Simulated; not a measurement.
Rb3B12H12I, one structure, two calculations

Cell: a Materials Project structure (computed, not necessarily an observed phase), taken as it stands.

```cif
data_Rb3B12H12I
_symmetry_space_group_name_H-M 'R-3m:H'
_symmetry_Int_Tables_number 166
_cell_length_a 10.4734
_cell_length_b 10.4734
_cell_length_c 11.8169
_cell_angle_alpha 90.000
_cell_angle_beta 90.000
_cell_angle_gamma 120.000
loop_
_atom_site_label
_atom_site_type_symbol
_atom_site_symmetry_multiplicity
_atom_site_Wyckoff_symbol
_atom_site_fract_x
_atom_site_fract_y
_atom_site_fract_z
Rb Rb 9 e 0.1667 0.8333 0.3333
B4 B 18 h 0.4833 0.2416 0.3603
B8 B 18 h 0.9434 0.0566 0.1140
H16 H 18 h 0.1763 0.8237 0.6199
H20 H 18 h 0.0970 0.9030 0.8053
I I 3 b 0.0000 0.0000 0.5000
```

One atom of each set is listed; the run and its k-mesh use a cell of 28 atoms with edges of 7.22, 7.22, 7.22 Å.

First run. The numbers come from a DFT calculation (PBE, plane waves and PAW, scalar-relativistic, 420 eV cutoff, Γ-centred 5×5×5 k-points, Fermi–Dirac smearing 0.05 eV).

| site | V_zz (10²¹ V/m²) | η |
| --- | --- | --- |
| Rb | -2.83 | 0.20 |
| B4 | -0.65 | 0.01 |
| B8 | -0.75 | 0.03 |
| H16 | 1.90 | 0.02 |
| H20 | 1.93 | 0.04 |
| I | -2.80 | 0.00 |

Second run. The same atoms and settings, except that the functional is r2SCAN and the cutoff is 500 eV.

Task: What does the second run give?

Result: 

| site | V_zz | η | change of V_zz |
| --- | --- | --- | --- |
| Rb | -3.25 | 0.17 | -0.42 |
| B4 | -0.64 | 0.01 | +0.01 |
| B8 | -0.74 | 0.02 | +0.01 |
| H16 | 1.89 | 0.02 | -0.01 |
| H20 | 1.92 | 0.04 | -0.01 |
| I | -1.95 | 0.00 | +0.85 |

The largest change of V_zz is on I, from -2.80 to -1.95. In per cent, |V_zz| changes by +15 on Rb, -2 to -1 on B, -1 on H, -30 on I (all sites that start above 0.5).

Without spin–orbit coupling the gradients at and beside I can be off by some per cent, at some sites by more.
For the second run: With these PAW files V_zz is typically within 2 to 3 % of all-electron values, but misses above 10 % occur on I.

Of two timed runs behind this (inputs of 28 atoms), the shorter needed 26 s of wall time and the longer 48 s, on one thread of Intel Xeon 6975P-C (Granite Rapids). Launch command: `dft run input.yaml --threads 1 --pin off --max-ram 2560MiB --backend cpu --events-out ev --progress --plain --runs-dir out`. The hosts were shared, so the times are rough. The program was a development build.
